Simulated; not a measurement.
CaCl2: relaxation of cell and atoms with r2SCAN

CaCl2:

```
Ca Cl
1.0
     6.40524    0.00000    0.00000
     0.00000    6.40524    0.00000
     0.00000    0.00000    4.18433
Ca Cl
2 4
Direct
  0.00000 0.00000 0.00000
  0.50000 0.50000 0.50000
  0.19680 0.80320 0.50000
  0.30320 0.30320 0.00000
  0.80320 0.19680 0.50000
  0.69680 0.69680 0.00000
```

The cell comes from a database or a generator and needn't be the stable form of this composition.

```json
{"Program": "unnamed code", "Task": "relaxation of cell and atoms", "Functional": "r2SCAN", "Potentials or basis": "built-in PAW", "Cutoff": "500 eV (not typed: the program's choice for these potentials)", "k mesh": "3 × 3 × 5", "Occupations": "fermi-dirac, width 0.05 eV", "Spin": "no spin polarisation"}
```

The relaxed volume is 28.45 Å³/atom. The relaxed cell is a = 6.400 Å, b = 6.400 Å, c = 4.168 Å, α = 90.00°, β = 90.00°, γ = 90.00°. The space group after relaxing (to 0.05 Å) is P4_2/mnm (No. 136), the energy gained by relaxing is 0.1 meV/atom and the ionic steps are 3. The pressure after relaxing is 0.0 GPa and the largest force after relaxing is 0.003 eV/Å. The band gap on the k mesh is 5.92 eV, direct.

Forces on the atoms (eV/Å):
```
Ca   0.000  0.000  0.000
Ca   0.000  0.000  0.000
Cl  -0.002  0.002  0.000
Cl   0.002  0.002  0.000
Cl   0.002 -0.002  0.000
Cl  -0.002 -0.002  0.000
```

The path:
```
step  energy change (eV)  largest force (eV/Å)  volume (Å³)
   1              0.0000                0.0032       171.67
   2             -0.0008                0.0032       170.72
   3             -0.0007                0.0032       170.72
```

Final structure:
```xyz
6
Lattice="6.3998 0.0000 0.0000 0.0000 6.3998 0.0000 0.0000 0.0000 4.1682" Properties=species:S:1:pos:R:3 pbc="T T T"
Ca    0.0000    0.0000    0.0000
Ca    3.1999    3.1999    2.0841
Cl    1.2612    5.1386    2.0841
Cl    1.9387    1.9387    0.0000
Cl    5.1386    1.2612    2.0841
Cl    4.4611    4.4611    0.0000
```

Levels at points of the mesh, in eV from the valence-band top:
```
           k point  band 20  band 21  band 22  band 23  band 24  band 25  band 26  band 27  band 28  band 29
(0.00, 0.00, 0.00)    -1.24    -0.52    -0.27    -0.27     0.00     5.92     6.15     6.60     6.93     6.94
```

It took 13 s on 2 threads of Arm Neoverse V2, with other jobs on the host, peak memory 0.72 GiB.

Caveat: odd divisions of the mesh miss points on the zone boundary, where band edges often lie, so the gap on the mesh can be too wide; the plane-wave basis is chosen anew once the cell has moved, so the energies of steps on either side of that aren't comparable; the PAW data sets come from PBE, with cores solved anew for the run's functional, which leaves a small shift of forces and pressure. A k mesh can miss the band edges.
